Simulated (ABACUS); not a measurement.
**AsP under changes of volume**

One of the cells (19.561 Å³/atom); the others are scaled copies at fixed shape and fractional positions:

```
As P
1.0
     1.84263    1.06384    3.32627
    -1.84263    1.06384    3.32627
     0.00000   -2.12769    3.32627
As P
1 1
Cartesian
  0.0000 0.0000 7.7089
  0.0000 0.0000 2.2700
```

The cell comes from a database or a generator and needn't be the stable form of this composition.

* Program: ABACUS 3.10.1
* Functional: PBE
* Potentials or basis: PseudoDojo NC SR 0.4.1 PBE standard
* Cutoff: 1143 eV
* Density cutoff: 4572 eV
* Basis: plane waves
* k mesh: 9 × 9 × 9
* Occupations: fermi-dirac, width 0.05 eV
* Spin: no spin polarisation

| volume (Å³/atom) | energy over the lowest point (meV/atom) | pressure (GPa) | largest force (eV/Å) |
| --- | --- | --- | --- |
| 18.388 | 16.55 | 5.1 | 0.381 |
| 18.779 | 6.56 | 3.1 | 0.236 |
| 19.170 | ? | ? | ? |
| 19.561 | 0.00 | -0.3 | 0.022 |
| 19.952 | 2.53 | -1.8 | 0.137 |
| 20.344 | 8.45 | -3.1 | 0.244 |
| 20.735 | 17.43 | -4.3 | 0.344 |

Question: What does the run at 19.170 Å³/atom give?

Answer: Energy over the lowest point 1.20 meV/atom; pressure 1.3 GPa; largest force 0.102 eV/Å.

Worked out: A Birch-Murnaghan fit of order 3 (a polynomial in V^(-2/3)) to the other rows has its minimum at 19.49 Å³/atom with B0 = V·E''(V) = 78 GPa and B' = 4.2 at fixed shape and positions, which overstates the stiffness. It gives 1.20 meV/atom at 19.170 Å³/atom, against the run's 1.20, and -dE/dV = 1.3 GPa, against 1.3.

Energies are extrapolated to zero smearing.

Timing: 7 timed runs behind this (PBE equation of state; inputs of 2 atoms) needed 19 to 26 s of wall time each (median 20 s), on 4 MPI ranks of Intel Xeon Platinum 8488C (Sapphire Rapids). Launch command: `OMP_NUM_THREADS=1 mpirun -np 4 abacus > log`. The hosts were shared, so the times are rough.
